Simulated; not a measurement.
# CoTe2 (Mattagamite): from the listed structure to its properties

The task, for CoTe2 (Mattagamite): find the equilibrium cell and compute bands, density of states and charges.

Method: DFT PBE, scalar-relativistic, plane waves, PAW.

**1. Starting point**

Symmetry: Pnnm, No. 58, orthorhombic system. Conventional cell: a = 5.301 Å, b = 6.298 Å, c = 3.882 Å, α = 90.00°, β = 90.00°, γ = 90.00°. Co (site symmetry 2/m) is surrounded by 6 Te at 2.55 to 2.60 Å. Te (site symmetry m) has 3 Co at 2.55 to 2.60 Å and 1 Te at 2.92 Å as nearest neighbours.

As a file:

```
CELL_PARAMETERS angstrom
5.30100 0.00000 0.00000
0.00000 6.29800 0.00000
0.00000 0.00000 3.88200
ATOMIC_POSITIONS crystal
Co 0.00000 0.00000 0.00000
Co 0.50000 0.50000 0.50000
Te 0.22000 0.36000 0.00000
Te 0.28000 0.86000 0.50000
Te 0.78000 0.64000 0.00000
Te 0.72000 0.14000 0.50000
```

The structure comes from the Crystallography Open Database.

**2. Quick check of gap, pressure and forces**

input.yaml reads:

```yaml
crystal:
  lattice:
    - [5.301, 0.0, 0.0]
    - [0.0, 6.298, 0.0]
    - [0.0, 0.0, 3.882]
  atoms:
    - { symbol: Co, position: [0.0, 0.0, 0.0], spin: 3.0 }
    - { symbol: Co, position: [0.5, 0.5, 0.5], spin: 3.0 }
    - { symbol: Te, position: [0.22, 0.36, 0.0] }
    - { symbol: Te, position: [0.28, 0.86, 0.5] }
    - { symbol: Te, position: [0.78, 0.64, 0.0] }
    - { symbol: Te, position: [0.72, 0.14, 0.5] }
basis:
  ecutwfc: 420
kpoints:
  mp_grid: { grid: [4, 4, 6] }
hamiltonian:
  xc: pbe
scf:
  occupations: { method: gaussian, width: 0.1 }
  lower_state_search: "off"
output:
  forces: true
  stress: true
  eigenvalues: true
  populations: true
magnetization:
  spin_polarized: true
```

Run with:

```console
> dft run input.yaml --threads 4 --pin off --max-ram 10240MiB --backend cpu --events-out ev --progress --plain --runs-dir out
```

The program printed, cut to the lines that bear on the results:

```text
[...]
SCF converged after 17 iterations
Magnetization: 0.8511 μB (49.4256 up, 48.5744 down)
Absolute magnetization: 0.9707 μB (∫|ρ↑−ρ↓|, with the PAW one-centre terms)
Spin contamination: 0.0205 ħ² per cell (⟨S²⟩ above its minimum at these occupations)
Per-site moments (μB) at R_I (Å): [(0.40512344170024805, 1.0517235520002688), (0.4051234417002475, 1.0517235520002686), (0.006044705809724813, 1.051723552000269), (0.006044705809724819, 1.0517235520002686), (0.006044705809724756, 1.0517235520002688), (0.006044705809724826, 1.051723552000269)]
Free energy (F): -38173.116496 eV
[...]
E sigma→0 (E₀):  -38173.106594 eV
Entropy (-TS):   -0.019804 eV (-3.301 meV/atom)
Fermi energy:    13.616754 eV
[...]
--- Forces (eV/Å), atoms counted from 1 ---
  atom   1  Co     0.00000000    -0.00000000     0.00000000
  atom   2  Co     0.00000000     0.00000000     0.00000000
  atom   3  Te     0.37295349     0.07468242     0.00000000
  atom   4  Te    -0.37295349     0.07468242     0.00000000
  atom   5  Te    -0.37295349    -0.07468242     0.00000000
  atom   6  Te     0.37295349    -0.07468242     0.00000000
[...]
--- Stress (GPa, compression-positive) ---
        1.825061      -0.000000      -0.000000
       -0.000000       1.560010      -0.000000
       -0.000000      -0.000000       1.746773
  P = ⅓ Tr σ = 1.7106 GPa (17.106 kbar)
--- Band table (eV; the first three rows and the last of 72) ---
[...]
--- Löwdin populations: 6 sites ---
  site symbol       q [e]    m [muB]
     0     Co     16.7219     0.3914
     1     Co     16.7219     0.3914
     2     Te     15.9680     0.0202
     3     Te     15.9680     0.0202
     4     Te     15.9680     0.0202
     5     Te     15.9680     0.0202
  spilling = 0.006981 (of n_electrons = 98.000000)
```

Wall time 18 s (4 threads of an Arm CPU, shared host); peak memory 0.77 GiB.

Per atom:

```csv
atom,moment in the atom's sphere (μB),Löwdin electrons
Co1,0.41,16.72
Co2,0.41,16.72
Te3,0.01,15.97
Te4,0.01,15.97
Te5,0.01,15.97
Te6,0.01,15.97
```

The Löwdin counts miss 0.68 of the 98 electrons, which the atomic orbitals do not span, so they are no charges.

The probe gives pressure 1.7 GPa, largest force 0.38 eV/Å, gap on this mesh none (metal). The gap decides the next run's mesh: 8×6×10 points.

**3. The relaxation**

input.yaml reads:

```yaml
crystal:
  lattice:
    - [5.301, 0.0, 0.0]
    - [0.0, 6.298, 0.0]
    - [0.0, 0.0, 3.882]
  atoms:
    - { symbol: Co, position: [0.0, 0.0, 0.0], spin: 0.45 }
    - { symbol: Co, position: [0.5, 0.5, 0.5], spin: 0.45 }
    - { symbol: Te, position: [0.22, 0.36, 0.0] }
    - { symbol: Te, position: [0.28, 0.86, 0.5] }
    - { symbol: Te, position: [0.78, 0.64, 0.0] }
    - { symbol: Te, position: [0.72, 0.14, 0.5] }
basis:
  ecutwfc: 420
kpoints:
  mp_grid: { grid: [8, 6, 10] }
hamiltonian:
  xc: pbe
scf:
  occupations: { method: gaussian, width: 0.1 }
output:
  forces: true
  stress: true
  eigenvalues: true
  populations: true
magnetization:
  spin_polarized: true
relax:
  adjacent_minimum: "off"
  f_tol: 0.005
  max_steps: 80
  cell: { stress_tol: 0.05 }
```

Run with:

```console
> dft run input.yaml --threads 4 --pin off --max-ram 10240MiB --backend cpu --events-out ev --progress --plain --runs-dir out
```

The program printed:

```text
Warning: RAYON_NUM_THREADS=4 ignored (pool sized by the plan → 4); use --threads N
Engine: dft, aarch64-unknown-linux-gnu
Pseudopotentials: kind: paw
Pseudopotential: Co, paw, valence charge 17, recommended cutoff 420 eV (normal), Co.paw
Pseudopotential: Te, paw, valence charge 16, recommended cutoff 420 eV (normal), Te.paw
Functional definition: PBE
  parameter kappa = 0.804
  parameter beta = 0.06672455060314922
  exchange = pbe_x(kappa = kappa, mu = beta*pi^2/3)
  correlation = pbe_c(beta = beta)
Crystal: 6 atoms, lattice volume = 129.603 Å³
Basis set: ecut = 420 eV, 2557 PW (Γ), exchange–correlation on 72×90×54 points (8 copies of the dense FFT grid, shifted against one another)
Bands: 60, of which v1, the nominal top of the filled ones, is band 49 counted from 1 (48 counted from 0)
Symmetry: 8 space group operations
Space group: Pnnm (ITA 58), of the structure as read, at distance tolerance 5.1e-5 Å
Magnetic group: BNS 58.393 (UNI 491), of the structure as read, at distance tolerance 5.1e-5 Å
k-points: 120 of 480
Non-local potential: Co, projectors of the file, l = 0: 3, l = 1: 2, l = 2: 3, l = 3: 1
Non-local potential: Te, projectors of the file, l = 0: 2, l = 1: 2, l = 2: 2, l = 3: 2
PAW form: soft (Blöchl's): semilocal exchange-correlation on the pseudo side does not see the compensation charge
PAW one-centre angular grid: Co, 590 points (default); XC on 64 Gauss nodes
PAW one-centre angular grid: Te, 590 points (default); XC on 64 Gauss nodes
Initial density: superposition of atomic densities (chi_scale 0.1, normalization cell)
Starting moments: Σ|m| = 0.9 μB on 2 of 6 sites
Initial wavefunctions: pseudopotential atomic-orbital guess
Functional: x = pbe(κ = 0.804, μ = 0.2195149727645171), c = pbe(β = 0.06672455060314922)
SCF iter   1: F=—  HF=-38169.054840 eV  |F-HF|=—  |Δ(HF+E_count)|=         —  Δρ=2.33e-2 (↑2.33e-2 ↓2.30e-2)  dr2=4.17e0  dr2_m=2.24e-2  M=0.889 μB ∫|m|=0.969 μB  β_m=0.30  ethr=3.10e-3  ⟨swp⟩=7.2  Hψ=54329  notcnv=0  defer=187
Mixer restart at iter 1: flushing history
preconditioner: auto → Kerker (q_TF=auto, 2.604 Å⁻¹)  [metal: Δε(μ)=0.010 eV  Ē_g=8.061 eV  σ=0.100 eV  W_gap=0.05  n_scr=42 (ndim 8)  ℏωp=21.1 eV  f_vac=0.000  D(μ)=4.72/eV (n_scr^D=34)]
spin=Collinear: Kerker preconditioning applied to the charge; magnetization (m = ρ↑ − ρ↓) channel mixes plain (no charge-response kernel on spin).
SCF iter   2: F=—  HF=-38171.252140 eV  |F-HF|=—  |Δ(HF+E_count)|=    2.20e0  Δρ=1.84e-2 (↑1.74e-2 ↓1.84e-2)  dr2=3.11e0  dr2_m=9.10e-3  M=0.874 μB ∫|m|=0.963 μB  β_m=0.65  ethr=3.10e-3  ⟨swp⟩=2.0  Hψ=18155  notcnv=0  defer=1231
SCF iter   3: F=—  HF=-38173.146209 eV  |F-HF|=—  |Δ(HF+E_count)|=    1.89e0  Δρ=9.87e-3 (↑6.28e-3 ↓9.87e-3)  dr2=7.16e-1  dr2_m=5.91e-3  M=0.780 μB ∫|m|=0.911 μB  β_m=0.69  ethr=3.10e-3  ⟨swp⟩=3.0  Hψ=21418  notcnv=0  defer=1233
SCF iter   4: F=—  HF=-38172.253423 eV  |F-HF|=—  |Δ(HF+E_count)|=   8.93e-1  Δρ=2.65e-2 (↑2.65e-2 ↓2.38e-2)  dr2=2.17e0  dr2_m=3.10e-3  M=0.770 μB ∫|m|=0.895 μB  β_m=0.58  ethr=7.30e-4  ⟨swp⟩=3.1  Hψ=33446  notcnv=0  defer=1207  recentre
SCF iter   5: F=—  HF=-38173.033717 eV  |F-HF|=—  |Δ(HF+E_count)|=   7.80e-1  Δρ=6.99e-3 (↑6.99e-3 ↓5.81e-3)  dr2=1.17e-1  dr2_m=4.95e-4  M=0.787 μB ∫|m|=0.904 μB  β_m=0.79  ethr=7.30e-4  ⟨swp⟩=3.0  Hψ=22414  notcnv=0  defer=1203
SCF iter   6: F=—  HF=-38173.108021 eV  |F-HF|=—  |Δ(HF+E_count)|=         —  Δρ=2.67e-3 (↑2.67e-3 ↓2.58e-3)  dr2=2.38e-2  dr2_m=7.36e-6  M=0.802 μB ∫|m|=0.914 μB  β_m=0.79  ethr=1.20e-4  ⟨swp⟩=2.0  Hψ=28446  notcnv=0  defer=1203
Mixer restart at iter 6: flushing history
SCF iter   7: F=—  HF=-38173.121155 eV  |F-HF|=—  |Δ(HF+E_count)|=   1.31e-2  Δρ=2.62e-3 (↑2.62e-3 ↓2.05e-3)  dr2=1.39e-2  dr2_m=1.07e-4  M=0.810 μB ∫|m|=0.922 μB  β_m=0.64  ethr=2.43e-5  ⟨swp⟩=2.0  Hψ=27564  notcnv=0  defer=1213
SCF iter   8: F=—  HF=-38173.115942 eV  |F-HF|=—  |Δ(HF+E_count)|=   5.21e-3  Δρ=1.27e-3 (↑4.25e-4 ↓1.27e-3)  dr2=3.23e-3  dr2_m=3.29e-4  M=0.823 μB ∫|m|=0.935 μB  β_m=0.76  ethr=1.42e-5  ⟨swp⟩=2.0  Hψ=28532  notcnv=0  defer=1209
SCF iter   9: F=—  HF=-38173.116355 eV  |F-HF|=—  |Δ(HF+E_count)|=   4.13e-4  Δρ=5.50e-4 (↑5.50e-4 ↓3.33e-4)  dr2=3.47e-4  dr2_m=1.87e-4  M=0.838 μB ∫|m|=0.953 μB  β_m=0.88  ethr=3.29e-6  ⟨swp⟩=2.0  Hψ=17010  notcnv=0  defer=1209
SCF iter  10: F=—  HF=-38173.116521 eV  |F-HF|=—  |Δ(HF+E_count)|=   1.65e-4  Δρ=6.47e-4 (↑6.47e-4 ↓1.76e-4)  dr2=3.19e-4  dr2_m=1.61e-4  M=0.850 μB ∫|m|=0.967 μB  β_m=0.58  ethr=3.54e-7  ⟨swp⟩=2.3  Hψ=24937  notcnv=0  defer=1209
SCF iter  11: F=—  HF=-38173.116436 eV  |F-HF|=—  |Δ(HF+E_count)|=   8.48e-5  Δρ=4.82e-4 (↑1.39e-4 ↓4.82e-4)  dr2=1.59e-4  dr2_m=1.07e-4  M=0.867 μB ∫|m|=0.987 μB  β_m=0.86  ethr=3.26e-7  ⟨swp⟩=2.4  Hψ=25749  notcnv=0  defer=1209
SCF iter  12: F=—  HF=-38173.116493 eV  |F-HF|=—  |Δ(HF+E_count)|=   5.66e-5  Δρ=4.37e-4 (↑7.55e-5 ↓4.37e-4)  dr2=2.70e-4  dr2_m=4.22e-5  M=0.892 μB ∫|m|=1.016 μB  β_m=0.96  ethr=1.62e-7  ⟨swp⟩=2.8  Hψ=25311  notcnv=0  defer=1202
SCF iter  13: F=—  HF=-38173.116479 eV  |F-HF|=—  |Δ(HF+E_count)|=   1.35e-5  Δρ=1.18e-4 (↑5.51e-5 ↓1.18e-4)  dr2=3.35e-5  dr2_m=1.23e-6  M=0.902 μB ∫|m|=1.028 μB  β_m=0.98  ethr=1.62e-7  ⟨swp⟩=2.3  Hψ=19695  notcnv=0  defer=1202
SCF iter  14: F=—  HF=-38173.116479 eV  |F-HF|=—  |Δ(HF+E_count)|=   1.23e-7  Δρ=4.44e-5 (↑6.64e-6 ↓4.44e-5)  dr2=2.09e-6  dr2_m=6.75e-7  M=0.903 μB ∫|m|=1.029 μB  β_m=0.99  ethr=3.42e-8  ⟨swp⟩=2.0  Hψ=16327  notcnv=0  defer=1201
SCF iter  15: F=—  HF=-38173.116479 eV  |F-HF|=—  |Δ(HF+E_count)|=   2.22e-7  Δρ=4.90e-6 (↑4.90e-6 ↓2.31e-6)  dr2=6.75e-8  dr2_m=6.63e-9  M=0.905 μB ∫|m|=1.032 μB  β_m=0.99  ethr=2.13e-9  ⟨swp⟩=2.0  Hψ=20468  notcnv=0  defer=1201
SCF iter  16: F=—  HF=-38173.116479 eV  |F-HF|=—  |Δ(HF+E_count)|=   1.76e-8  Δρ=1.47e-6 (↑1.02e-6 ↓1.47e-6)  dr2=8.65e-9  dr2_m=5.60e-10  M=0.906 μB ∫|m|=1.032 μB  β_m=1.00  ethr=6.89e-11  ⟨swp⟩=2.0  Hψ=19148  notcnv=0  defer=1201
SCF iter  17: F=-38173.116479 eV  HF=-38173.116479 eV  |F-HF|=1.47e-8  |Δ(HF+E_count)|=   2.47e-9  Δρ=2.47e-6 (↑1.38e-6 ↓2.47e-6)  dr2=1.68e-8  dr2_m=3.95e-10  M=0.905 μB ∫|m|=1.032 μB  ethr=8.83e-12  ⟨swp⟩=9.5  Hψ=59369  notcnv=0
SCF 1 converged in 17 iterations: F = -38173.116479 eV  dr2 = 1.68e-8
relax step   1: F+E_penalty+E_count = -38173.11647942 eV  Δ(F+E_penalty+E_count) = +0.000e0 eV  max|allowed force component| = 3.623e-1 eV/Å  Δτ_max = 0.0000 Å  P = +1.767 GPa  Ω = 129.603 Å³  (17 SCF iters, dr2 threshold 1.00e-7 eV, accepted)
[... from here on, the SCF cycles and remarks between the steps are left out ...]
relax step   2: F+E_penalty+E_count = -38173.01749013 eV  Δ(F+E_penalty+E_count) = +9.899e-2 eV  max|allowed force component| = 4.702e-1 eV/Å  Δτ_max = 0.1281 Å  P = -2.036 GPa  Ω = 136.189 Å³  energy of the carried Pulay correction = -2.099e-3 eV  (13 SCF iters, dr2 threshold 6.00e-7 eV, rejected (line search))
relax step   3: F+E_penalty+E_count = -38173.15921712 eV  Δ(F+E_penalty+E_count) = -4.274e-2 eV  max|allowed force component| = 9.506e-2 eV/Å  Δτ_max = 0.0501 Å  P = -0.235 GPa  Ω = 132.500 Å³  energy of the carried Pulay correction = -9.364e-4 eV  (20 SCF iters, accepted)
relax step   4: F+E_penalty+E_count = -38173.16215360 eV  Δ(F+E_penalty+E_count) = -2.936e-3 eV  max|allowed force component| = 3.479e-2 eV/Å  Δτ_max = 0.0095 Å  P = +0.013 GPa  Ω = 132.149 Å³  energy of the carried Pulay correction = -8.241e-4 eV  (9 SCF iters, dr2 threshold 5.75e-7 eV, accepted)
relax step   5: F+E_penalty+E_count = -38173.16268462 eV  Δ(F+E_penalty+E_count) = -5.310e-4 eV  max|allowed force component| = 7.739e-3 eV/Å  Δτ_max = 0.0043 Å  P = -0.047 GPa  Ω = 132.286 Å³  energy of the carried Pulay correction = -8.679e-4 eV  (10 SCF iters, dr2 threshold 1.57e-7 eV, accepted)
relax step   6: F+E_penalty+E_count = -38173.16275242 eV  Δ(F+E_penalty+E_count) = -6.780e-5 eV  max|allowed force component| = 8.428e-4 eV/Å  Δτ_max = 0.0010 Å  P = -0.002 GPa  Ω = 132.221 Å³  energy of the carried Pulay correction = -8.470e-4 eV  (9 SCF iters, dr2 threshold 3.09e-8 eV, accepted)
relax step   7: F+E_penalty+E_count = -38173.16364333 eV  Δ(F+E_penalty+E_count) = -8.909e-4 eV  max|allowed force component| = 8.665e-4 eV/Å  Δτ_max = 0.0000 Å  P = +0.002 GPa  Ω = 132.221 Å³  stress off target by 1.09e-2 GPa  SCF on the basis re-selected at this cell (its energy is not comparable with the rows above)  (16 SCF iters)
basis re-selected at this cell: Δ(F+E_penalty+E_count) = -8.909e-4 eV, ΔP = +0.004 GPa vs the last step (what re-selecting the basis moved, of the pressure what is left beyond the Pulay correction that the steps carried, after the strain that the cell walked since its last selection, with what the two solves' SCF thresholds leave and, on support functions, any second-order correction that the steps lacked; it is no measure of the basis error at this ecutwfc). This SCF's stress stands 1.09e-2 GPa from its target on what of the cell is left free (relax.cell.stress_tol is 5.00e-2 GPa) and its largest allowed force component is 8.66e-4 eV/Å (relax.f_tol is 5.00e-3 eV/Å): within both
an SCF from antiferromagnetic starting moments (-0.45, 0.45, 0.00, 0.00, 0.00, 0.00 Bohr magnetons, atom by atom) was not made, so that it is not known whether that order lies lower: the deck asks for what bars it, or types moments that do (magnetization.spin_polarized, in the input reference, names some of the keys), or the run goes by scf.lower_state_search: light, the default, which as a rule tries one only behind a close that has lost an order of both signs, or on which an open d or half-filled 4f shell of a PAW file has lost a moment that was set nearer to Hund's than to what is left; or, under a Hubbard U, one that names an f shell that the input leaves bare beside given moments, or a larger moment for a shell of low spin that is given one. standard, with a start from the atoms, tries one behind each close (in a relaxation, ahead of its steps or at their end). To set out from that order, type those moments (crystal.atoms[].spin; where shells were raised to Hund's moment, beside crystal.symmetry.detect: false) under scf.lower_state_search: light. The bands of the close that named these starting moments, or of the one ahead of a search that led to it (under cold or Methfessel-Paxton smearing those of the Gaussian ahead of it) read a cost of +17.14 meV for the turn to them, carried on from a small turn (+17.14 by the pairs of d shells alone)
SCF converged after 16 iterations
Magnetization: 0.7570 μB (49.3785 up, 48.6215 down)
Absolute magnetization: 0.8701 μB (∫|ρ↑−ρ↓|, with the PAW one-centre terms)
Spin contamination: 0.0183 ħ² per cell (⟨S²⟩ above its minimum at these occupations)
Per-site moments (μB) at R_I (Å): [(0.3683631943028272, 1.066783323447099), (0.36836319430282766, 1.0667833234470991), (0.004149301991221165, 1.0667833234470991), (0.0041493019912212424, 1.0667833234470991), (0.004149301991221148, 1.066783323447099), (0.004149301991221091, 1.0667833234470994)]
Free energy (F): -38173.163643 eV
Harris-Foulkes:  -38173.163643 eV  (|F-HF|=0.00e0)
Internal energy: -38173.139336 eV  (E = F + TS)
E sigma→0 (E₀):  -38173.151490 eV
Entropy (-TS):   -0.024307 eV (-4.051 meV/atom)
Fermi energy:    13.200241 eV
--- Per-component energies (eV) ---
  E_band       = -1482.178955
  E_kinetic    = 1633.359908
  E_local      = -11778.682361  (includes V_loc(G=0)·N_el)
  E_nonlocal   = -322.065929
  E_hartree    = 6161.754390
  E_xc         = -815.640417
  E_vxc        = -827.892728  (∫ρ·V_xc dr)
  E_paw        = -21687.471230  (= ΣΔE_a)
  E_vpaw       = -2510.405558  (= ΣTr[D̂ρ^β])
  E_aug_tail   = -0.000614  (compensation charges beyond the density's cutoff)
  E_ewald      = -11364.393083
  E_smearing   = -0.024307  (= −TS)
  E_closure    = 0.000000  (closes the sum)
  Σ components = -38173.163643   (vs F -38173.163643, Δ=0.00e0)
--- Forces (eV/Å), atoms counted from 1 ---
  atom   1  Co     0.00000000     0.00000000     0.00000000
  atom   2  Co     0.00000000     0.00000000     0.00000000
  atom   3  Te     0.00086647    -0.00052684     0.00000000
  atom   4  Te    -0.00086647    -0.00052684    -0.00000000
  atom   5  Te    -0.00086647     0.00052684    -0.00000000
  atom   6  Te     0.00086647     0.00052684     0.00000000
  max |Σ_I F_I| component: 2.17e-18 eV/Å
--- Stress (GPa, compression-positive) ---
        0.005869       0.000000      -0.000000
        0.000000       0.010865      -0.000000
       -0.000000      -0.000000      -0.010088
  P = ⅓ Tr σ = 0.0022 GPa (0.022 kbar)
--- Band table (eV; the first three rows and the last of 240) ---
  k-point 0 ↑: bands = ["-81.8593", "-81.8593", "-45.2826", "-45.2826", "-45.1296", "-45.1295", "-45.1108", "-45.1107", "-24.5011", "-24.4990", "-24.4609", "-24.4537", "-24.4478", "-24.4426", "-24.4420", "-24.4418", "-24.4349", "-24.4288", "-24.4219", "-24.4159", "-24.3728", "-24.3701", "-24.3675", "-24.3670", "-24.3602", "-24.3601", "-24.3597", "-24.3579", "-1.0707", "1.3611", "1.8092", "2.3390", "6.3394", "7.6387", "8.8371", "8.8374", "9.7232", "9.8935", "10.0453", "10.0791", "10.2876", "11.2811", "11.4113", "11.4540", "11.4972", "11.7020", "11.8565", "12.6638", "12.6806", "14.1549", "14.7195", "14.9520", "15.1097", "15.5610", "16.2581", "17.2646", "18.2381", "18.3487", "18.4274", "19.6619"]
[... 3 lines left out ...]
--- Relaxed structure (6 steps of the walk, 5 accepted, 1 SCFs on fresh bases) ---
  F+E_penalty+E_count = -38173.16364333 eV   max|allowed force component| = 8.665e-4 eV/Å   (the final SCF, on the basis selected at the relaxed cell)
  cell:  # Å, volume = 132.2208 Å³
    - [5.346104505282307, -3.933246256330904e-33, 1.6139235037815852e-33]
    - [-4.3742137864177746e-33, 6.302942563284118, 5.992082995435073e-34]
    - [1.181899838083402e-33, 3.693436994010631e-34, 3.923908890292406]
  atoms:
    - { symbol: Co, position: [-1.9089266697852035e-19, -8.60751169010409e-21, 1.8546030753437107e-68] }
    - { symbol: Co, position: [0.49999999999999994, 0.5, 0.49999999999999994] }
    - { symbol: Te, position: [0.22828704462572655, 0.36174408115074674, -4.276423536147513e-50] }
    - { symbol: Te, position: [0.2717129553742734, 0.8617440811507467, 0.49999999999999994] }
    - { symbol: Te, position: [0.7717129553742733, 0.6382559188492534, 0.0] }
    - { symbol: Te, position: [0.7282870446257265, 0.1382559188492532, 0.49999999999999994] }
--- Löwdin populations: 6 sites ---
  site symbol       q [e]    m [muB]
     0     Co     16.7157     0.3561
     1     Co     16.7157     0.3561
     2     Te     15.9742     0.0144
     3     Te     15.9742     0.0144
     4     Te     15.9742     0.0144
     5     Te     15.9742     0.0144
  spilling = 0.006857 (of n_electrons = 98.000000)
```

Run time: 5.5 min. Hardware: 4 threads of an Arm CPU, shared host; peak memory 1.4 GiB.

Step by step:

```
step  E - E(step 1) (eV/cell)  largest force component (eV/Å)  pressure (GPa)  volume (Å³)
   1                   0.0000                          0.3623            1.77       129.60
   2                   0.0990                          0.4702           -2.04       136.19
   3                  -0.0427                          0.0951           -0.24       132.50
   4                  -0.0457                          0.0348            0.01       132.15
   5                  -0.0462                          0.0077           -0.05       132.29
   6                  -0.0463                          0.0008            0.00       132.22
   7                  -0.0472                          0.0009            0.00       132.22
```

Step 1 is the start. Step 7 repeats the geometry before it on a plane-wave basis chosen anew for that cell, so its energy need not be comparable with the rows above. Step 2 was tried and not accepted.

|  | before | after | change |
| --- | --- | --- | --- |
| a (Å) | 5.301 | 5.346 | +0.9 % |
| b (Å) | 6.298 | 6.303 | +0.1 % |
| c (Å) | 3.882 | 3.924 | +1.1 % |
| volume (Å³/atom) | 21.60 | 22.04 | +2.0 % |
| shortest distance (Å) | 2.550 | 2.586 | +1.4 % |
| space group (0.01 Å) | Pnnm | Pnnm | same |

The run keeps the 8 symmetry operations of the start, so it could not have lowered the symmetry.

Site by site:

```csv
atom,moment in the atom's sphere (μB),Löwdin electrons
Co1,0.37,16.72
Co2,0.37,16.72
Te3,0.00,15.97
Te4,0.00,15.97
Te5,0.00,15.97
Te6,0.00,15.97
```

The Löwdin counts miss 0.67 of the 98 electrons, which the atomic orbitals do not span, so they are no charges.

(Part 1 of 2 ends here.)
